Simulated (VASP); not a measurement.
# TaC (Fm-3m) in VASP: a series of runs

Aim: see how the results for TaC move with the level of theory and the settings. Levels: PBE, PBE+D3(BJ)+U, RPBE+D3. Tasks: single point, atomic charges.

Everything below comes from runs of VASP 6.6.1. Logs are shortened: lines on timing, memory, paths and dates and some standing lists are left out, and cuts for length are marked.

**1. The crystal as given**

Symmetry: Fm-3m, No. 225, cubic system. Conventional cell: a = 4.446 Å, b = 4.446 Å, c = 4.446 Å, α = 90.00°, β = 90.00°, γ = 90.00°. Ta (site symmetry m-3m) has 6 C at 2.22 Å as nearest neighbours. C (site symmetry m-3m) has 6 Ta at 2.22 Å as nearest neighbours.

**2. Single point, PBE**

Contents of INCAR:

```
  PREC = Accurate
  ENCUT = 520
  EDIFF = 1E-6
  ISMEAR = 0
  SIGMA = 0.02
  LREAL = False
  LASPH = True
  NELM = 60
  ALGO = Normal
  ISIF = 2
  LWAVE = False
  LCHARG = False
  GGA = PE
  NBANDS = 14
```

Contents of KPOINTS:

```
regular mesh
0
Gamma
  10 10 10
```

Contents of POSCAR:

```
TaC
3.1438
    0.000000000000      0.707106050003      0.707106050003
    0.707106050003      0.000000000000      0.707106050003
    0.707106050003      0.707106050003      0.000000000000
Ta C
1 1
Direct
    0.0000000000      0.0000000000      0.0000000000
    0.5000000000      0.5000000000      0.5000000000
```

Potentials or basis: VASP PAW PBE potentials, release 64 (Ta_pv, C).

On the command line:

```
$ cat potpaw_PBE.64/Ta_pv/POTCAR potpaw_PBE.64/C/POTCAR > POTCAR
$ mpirun -np 1 vasp_std > vasp.out
```

OUTCAR:

```text
PREC = Accurate
   ENCUT = 520
   EDIFF = 1E-6
   ISMEAR = 0
   LREAL = False
   LASPH = True
   NELM = 60
   ISIF = 2
   GGA = PE

 ion  position               nearest neighbor table
   1  0.000  0.000  0.000-   2 2.22   2 2.22   2 2.22   2 2.22   2 2.22   2 2.22
   2  0.500  0.500  0.500-   1 2.22   1 2.22   1 2.22   1 2.22   1 2.22   1 2.22

  LATTYP: Found a face centered cubic cell.
 ALAT       =     4.4460000000

  Lattice vectors:

 A1 = (   0.0000000000,   2.2230000000,   2.2230000000)
 A2 = (   2.2230000000,   0.0000000000,   2.2230000000)
 A3 = (   2.2230000000,   2.2230000000,   0.0000000000)

Analysis of symmetry for initial positions (statically):
=====================================================================
 Subroutine PRICEL returns:
 Original cell was already a primitive cell.

 Routine SETGRP: Setting up the symmetry group for a
 face centered cubic supercell.

 Subroutine GETGRP returns: Found 48 space group operations
 (whereof 48 operations were pure point group operations)
 out of a pool of 48 trial point group operations.

The static configuration has the point symmetry O_h .

Analysis of symmetry for dynamics (positions and initial velocities):
=====================================================================
 Subroutine PRICEL returns:
 Original cell was already a primitive cell.

 Routine SETGRP: Setting up the symmetry group for a
 face centered cubic supercell.

 Subroutine GETGRP returns: Found 48 space group operations
 (whereof 48 operations were pure point group operations)
 out of a pool of 48 trial point group operations.

The dynamic configuration has the point symmetry O_h .

 Subroutine INISYM returns: Found 48 space group operations
 (whereof 48 operations are pure point group operations),
 and found     1 'primitive' translations

----------------------------------------------------------------------------------------

                                     Primitive cell

  volume of cell :      21.9709

  direct lattice vectors                    reciprocal lattice vectors
     0.000000000  2.223000000  2.223000000    -0.224921278  0.224921278  0.224921278
     2.223000000  0.000000000  2.223000000     0.224921278 -0.224921278  0.224921278
     2.223000000  2.223000000  0.000000000     0.224921278  0.224921278 -0.224921278

  length of vectors
     3.143796749  3.143796749  3.143796749     0.389575080  0.389575080  0.389575080

  position of ions in fractional coordinates (direct lattice)
     0.000000000  0.000000000  0.000000000
     0.500000000  0.500000000  0.500000000

  ion indices of the primitive-cell ions
   primitive index   ion index
                 1           1
                 2           2

----------------------------------------------------------------------------------------

 KPOINTS: regular mesh

Automatic generation of k-mesh.
 Grid dimensions read from file:
 generate k-points for:   10   10   10

 Generating k-lattice:

  Cartesian coordinates                     Fractional coordinates (reciprocal lattice)
    -0.022492128  0.022492128  0.022492128     0.100000000  0.000000000  0.000000000
     0.022492128 -0.022492128  0.022492128     0.000000000  0.100000000  0.000000000
     0.022492128  0.022492128 -0.022492128     0.000000000  0.000000000  0.100000000

  Length of vectors
     0.038957508  0.038957508  0.038957508

  Shift w.r.t. Gamma in fractional coordinates (k-lattice)
     0.000000000  0.000000000  0.000000000

 Subroutine IBZKPT returns following result:
 ===========================================

 Found     47 irreducible k-points:

 Following reciprocal coordinates:
            Coordinates               Weight
  0.000000  0.000000  0.000000      1.000000
  0.100000  0.000000  0.000000      8.000000
  0.200000  0.000000  0.000000      8.000000
  0.300000  0.000000  0.000000      8.000000
  0.400000  0.000000  0.000000      8.000000
  0.500000  0.000000  0.000000      4.000000
[... 16 lines left out ...]
  0.300000  0.300000  0.000000      6.000000
  0.400000  0.300000  0.000000     24.000000
 [... further k-points ...]
   k-points           NKPTS =     47   k-points in BZ     NKDIM =     47   number of bands    NBANDS=     14
   number of dos      NEDOS =    301   number of ions     NIONS =      2
   total plane-waves  NPLWV =  13824
   dimension x,y,z NGX =    24 NGY =   24 NGZ =   24
   dimension x,y,z NGXF=    48 NGYF=   48 NGZF=   48
   ions per type =               1   1
   NGX,Y,Z   is equivalent  to a cutoff of  12.69, 12.69, 12.69 a.u.
   NGXF,Y,Z  is equivalent  to a cutoff of  25.38, 25.38, 25.38 a.u.
 SYSTEM =  unknown system
   PREC   = accura    normal or accurate (medium, high low for compatibility)
   ISTART =      0    job   : 0-new  1-cont  2-samecut
   ICHARG =      2    charge: 1-file 2-atom 10-const
   ISPIN  =      1    spin polarized calculation?
   LNONCOLLINEAR =      F non collinear calculations
   LSORBIT =      F    spin-orbit coupling
   LASPH  =      T    aspherical Exc in radial PAW
   ENCUT  =  520.0 eV  38.22 Ry    6.18 a.u.   5.85  5.85  5.85*2*pi/ulx,y,z
   NELM   =     60;   NELMIN=  2; NELMDL= -5     # of ELM steps
   EDIFF  = 0.1E-05   stopping-criterion for ELM
   LREAL  =      F    real-space projection
   EDIFFG = 0.1E-04   stopping-criterion for IOM
   NSW    =      0    number of steps for IOM
   IBRION =     -1    ionic relax: 0-MD 1-quasi-New 2-CG
   NFREE  =      0    steps in history (QN), initial steepest desc. (CG)
   ISIF   =      2    stress and relaxation
   ISYM   =      2    0-nonsym 1-usesym 2-fastsym
   POTIM  = 0.5000    time-step for ionic-motion
   TEBEG  =    0.0;   TEEND  =   0.0 temperature during run
   PSTRESS=    0.0 pullay stress
   NELECT =      15.0000    total number of electrons
   NUPDOWN=      -1.0000    fix difference up-down
   EMIN   =  10.00;   EMAX   =-10.00  energy-range for DOS
   EFERMI =   0.00;   METHOD = LEGACY
   ISMEAR =     0;   SIGMA  =   0.02  broadening in eV -4-tet -1-fermi 0-gaus
   EFERMI_NEDOS =   21; number of points for ismear=-14 and -15
   IALGO  =     38    algorithm
   IMIX   =      4    mixing-type and parameters
     AMIX     =   0.40;   BMIX     =  1.00
     AMIX_MAG =   1.60;   BMIX_MAG =  1.00
  volume/ion in A,a.u.               =      10.99        74.13
  Fermi-wavevector in a.u.,A,eV,Ry     =   1.441526  2.724089 28.272865  2.077997
  Thomas-Fermi vector in A             =   2.560148
   LORBIT       =      0    0 simple, 1 ext, 2 COOP (PROOUT), +10 PAW based schemes
   GGA     = PE    functional components
   LHFCALC =     F    Hartree Fock is set to
   AEXX    =    0.0000 exact exchange contribution
   IVDW    =     0    specifies the selected vdW correction
   LEPSILON=     F    determine dielectric tensor
   LRPA    =     F    only Hartree local field effects (RPA)
 non-spin polarized calculation
 Gauss-broadening in eV      SIGMA  =   0.02
  energy-cutoff  :      520.00
  volume of cell :       21.97
 maximum number of plane-waves:       609
   NGX = 11   NGY = 11   NGZ = 11

 number of electron      15.0000001 magnetization

 Free energy of the ion-electron system (eV)
  ---------------------------------------------------
  ext. energy  EPLUGINS =         0.00000000
  ---------------------------------------------------
  free energy    TOTEN  =       -22.20145985 eV

  energy without entropy =      -22.20128825  energy(sigma->0) =      -22.20137405

 E-fermi :   8.3770     XC(G=0): -13.2352

 val. band max:        8.3724694066   @ k =   0.2000   0.0000   0.0000
 cond. band min:       8.5748844489   @ k =  -0.4000   0.3000   0.0000
 fundamental gap:      0.2024150422
 Fermi energy:         8.3769756225

 k-point     1 :       0.0000    0.0000    0.0000
  band No.  band energies     occupation
      1     -26.5867      2.00000
      2     -26.5867      2.00000
      3     -26.5867      2.00000
      4      -6.4053      2.00000
      5       7.1163      2.00000
      6       7.1163      2.00000
      7       7.1163      2.00000
      8       7.9722      2.00000
      9       7.9722      2.00000
     10       7.9722      2.00000
     11       9.1230      0.00000
     12       9.1230      0.00000
     13      15.1076      0.00000
     14      18.5171      0.00000

 k-point     2 :       0.1000    0.0000    0.0000
  band No.  band energies     occupation
      1     -26.6608      2.00000
      2     -26.5941      2.00000
      3     -26.5941      2.00000
      4      -6.1222      2.00000
      5       5.9060      2.00000
      6       6.3509      2.00000
      7       6.3509      2.00000
      8       7.6649      2.00000
      9       7.6649      2.00000
     10       8.6098      0.00000
     11      10.7596      0.00000
     12      10.7596      0.00000
     13      15.6343      0.00000
     14      19.2219      0.00000

 k-point     3 :       0.2000    0.0000    0.0000
  band No.  band energies     occupation
      1     -26.8499      2.00000
      2     -26.6134      2.00000
      3     -26.6134      2.00000
      4      -5.3287      2.00000
      5       4.1074      2.00000
      6       4.9273      2.00000
      7       4.9273      2.00000
      8       8.3725      1.25000
      9       8.3725      1.25000
     10       9.1849      0.00000
     11      13.0902      0.00000
     12      13.0902      0.00000
     13      16.7205      0.00000
     14      20.8414      0.00000
[... 324 lines left out ...]
 k-point    23 :       0.3000    0.3000    0.0000
  band No.  band energies     occupation
      1     -27.0285      2.00000
      2     -26.7541      2.00000
      3     -26.7541      2.00000
      4      -4.3255      2.00000
      5       2.2798      2.00000
      6       4.7468      2.00000
      7       6.1122      2.00000
      8       6.1122      2.00000
      9      10.3267      0.00000
     10      12.2644      0.00000
     11      12.2644      0.00000
     12      14.8003      0.00000
     13      20.0744      0.00000
     14      21.4312      0.00000

 k-point    24 :       0.4000    0.3000    0.0000
  band No.  band energies     occupation
      1     -27.1207      2.00000
      2     -26.8034      2.00000
      3     -26.7811      2.00000
      4      -4.0376      2.00000
      5       2.4128      2.00000
      6       4.0919      2.00000
      7       5.7386      2.00000
      8       6.6096      2.00000
      9      11.2301      0.00000
     10      12.5105      0.00000
     11      12.7334      0.00000
     12      15.7566      0.00000
     13      18.8787      0.00000
     14      20.5963      0.00000

 [... further k-points ...]

------------------------ aborting loop because EDIFF is reached ----------------------------------------

  FORCE on cell =-STRESS in cart. coord.  units (eV):
  Direction    XX          YY          ZZ          XY          YZ          ZX
  --------------------------------------------------------------------------------------
  -------------------------------------------------------------------------------------
  Total        1.0055628      1.0055628      1.0055628      0.0000000      0.0000000      0.0000000
  in kB       73.3282639     73.3282639     73.3282639      0.0000000      0.0000000      0.0000000
  external PRESSURE =      73.3282639 kB  Pullay stress =       0.0000000 kB

 VOLUME and BASIS-vectors are now :
 -----------------------------------------------------------------------------
  energy-cutoff  :      520.00
  volume of cell :       21.97
      direct lattice vectors                 reciprocal lattice vectors
     0.000000000  2.223000000  2.223000000    -0.224921278  0.224921278  0.224921278
     2.223000000  0.000000000  2.223000000     0.224921278 -0.224921278  0.224921278
     2.223000000  2.223000000  0.000000000     0.224921278  0.224921278 -0.224921278

 POSITION                                       TOTAL-FORCE (eV/Angst)
 -----------------------------------------------------------------------------------
      0.00000      0.00000      0.00000         0.000000      0.000000      0.000000
      2.22300      2.22300      2.22300         0.000000      0.000000      0.000000
 -----------------------------------------------------------------------------------
    total drift:                                0.000000     -0.000000     -0.000000

  FREE ENERGIE OF THE ION-ELECTRON SYSTEM (eV)
  ---------------------------------------------------
  free  energy   TOTEN  =       -22.2014598525 eV

  energy  without entropy=      -22.2012882484  energy(sigma->0) =      -22.20137405
```

It took 5.2 s on 1 thread of Intel Xeon 6975P-C (Granite Rapids), shared host; peak memory 0.14 GiB.

Results:

```yaml
Free_energy: -22.2015 eV
Pressure: 7.3 GPa
Band_gap_on_the_k_mesh: none (metal or under the smearing width)
```

**3. Single point, PBE**

Contents of run.py:

```python
from ase import Atoms
from ase.calculators.vasp import Vasp
from ase.dft.bandgap import bandgap

atoms = Atoms(
    ['Ta', 'C'],
    cell=[[0.0, 2.223, 2.223], [2.223, 0.0, 2.223], [2.223, 2.223, 0.0]],
    scaled_positions=[[0.0, 0.0, 0.0], [0.5, 0.5, 0.5]],
    pbc=True,
)
calc = Vasp(
    directory='calc',
    xc='pbe',
    pp='PBE',
    setups='materialsproject',
    prec='Accurate',
    encut=520,
    ediff=1e-06,
    ismear=0,
    sigma=0.02,
    lreal=False,
    lasph=True,
    nelm=100,
    algo='Fast',
    isif=2,
    lwave=False,
    lcharg=False,
    kpts=[10, 10, 10],
    gamma=True,
    nbands=14,
)
atoms.calc = calc

print('energy (eV):', atoms.get_potential_energy())
print('free energy (eV):', atoms.get_potential_energy(force_consistent=True))
print('forces (eV/A):')
print(atoms.get_forces())
print('stress (eV/A^3, Voigt):', atoms.get_stress())
print('Fermi level (eV):', calc.get_fermi_level())
gap, top, bottom = bandgap(calc)
print('band gap (eV):', gap, 'from (spin, k, band)', top, 'to', bottom)
```

Potentials or basis: VASP PAW PBE potentials, release 64 (Ta_pv, C).

On the command line:

```
$ python run.py
```

It took 7.8 s on 1 thread of Intel Xeon 6975P-C (Granite Rapids), shared host; peak memory 0.14 GiB.

The run converged. Its results:

| Property | Result |
| --- | --- |
| Free energy | -22.2015 eV |
| Pressure | 7.3 GPa |
| Band gap on the k mesh | none (metal or under the smearing width) |

Levels at points of the mesh, in eV from the Fermi level:
| k point | band 6 | band 7 | band 8 | band 9 | band 10 | band 11 |
| --- | --- | --- | --- | --- | --- | --- |
| (0.00, 0.00, 0.00) | -1.26 | -1.26 | -0.40 | -0.40 | -0.40 | 0.75 |
| (0.50, 0.00, 0.00) | -5.44 | -5.44 | 2.84 | 2.84 | 3.82 | 5.50 |
| (0.50, 0.50, 0.00) | -4.50 | -1.69 | -1.69 | 2.72 | 4.22 | 4.22 |

Spin-orbit coupling is left out, which matters for the levels of Ta.

(Continued in part 2 of 2.)
